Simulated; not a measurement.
SnAu (Yuanjiangite):

```
Au Sn
1.0
     4.31400    0.00000    0.00000
    -2.15700    3.73603    0.00000
     0.00000    0.00000    5.51200
Au Sn
2 2
Direct
  0.00000 0.00000 0.50000
  0.00000 0.00000 0.00000
  0.66667 0.33333 0.75000
  0.33333 0.66667 0.25000
```

```yaml
Program: an electronic-structure code
Task: relaxation of cell and atoms
Functional: BLYP
Dispersion: D4
Potentials_or_basis: built-in PAW
Cutoff: "420 eV (not typed: the program's choice for these potentials)"
k_mesh: 7 × 7 × 5
Occupations: fermi-dirac, width 0.05 eV
Spin: no spin polarisation
```

At the start: volume 22.21 Å³/atom.

**Question.** Where does the relaxation end?

**Answer.** It ends after 5 steps and the volume is 23.90 Å³/atom (+7.6 %); space group P6_3/mmc (No. 194, to 0.05 Å).

The path:
| step | energy change (eV) | largest force (eV/Å) | volume (Å³) |
| --- | --- | --- | --- |
| 1 | 0.0000 | 0.0000 | 88.84 |
| 2 | -0.1131 | 0.0000 | 98.90 |
| 3 | -0.1382 | 0.0000 | 96.04 |
| 4 | -0.1389 | 0.0000 | 95.58 |
| 5 | -0.1409 | 0.0000 | 95.58 |

Final structure:
```xyz
4
Lattice="4.3890 0.0000 0.0000 -2.1945 3.8009 0.0000 0.0000 0.0000 5.7296" Properties=species:S:1:pos:R:3 pbc="T T T"
Au    0.0000    0.0000    2.8648
Au    0.0000    0.0000    0.0000
Sn    2.1945    1.2670    4.2972
Sn    0.0000    2.5340    1.4324
```

Caveat: the plane-wave basis is chosen anew once the cell has moved, so the energies of steps on either side of that aren't comparable; the PAW data sets come from PBE, with cores solved anew for the run's functional, which leaves a small shift of forces and pressure.

Timing: the BLYP+D4 cell relaxation behind this (4 atoms in its input) needed 7.5 s of wall time on 2 threads of Intel Xeon Platinum 8375C (Ice Lake), with a peak memory of 0.49 GiB. Launch command: `dft run input.yaml --threads 2 --pin off --max-ram 5632MiB --backend cpu --events-out ev --progress --plain --runs-dir out`. The host was shared with other jobs. The program was a development build.
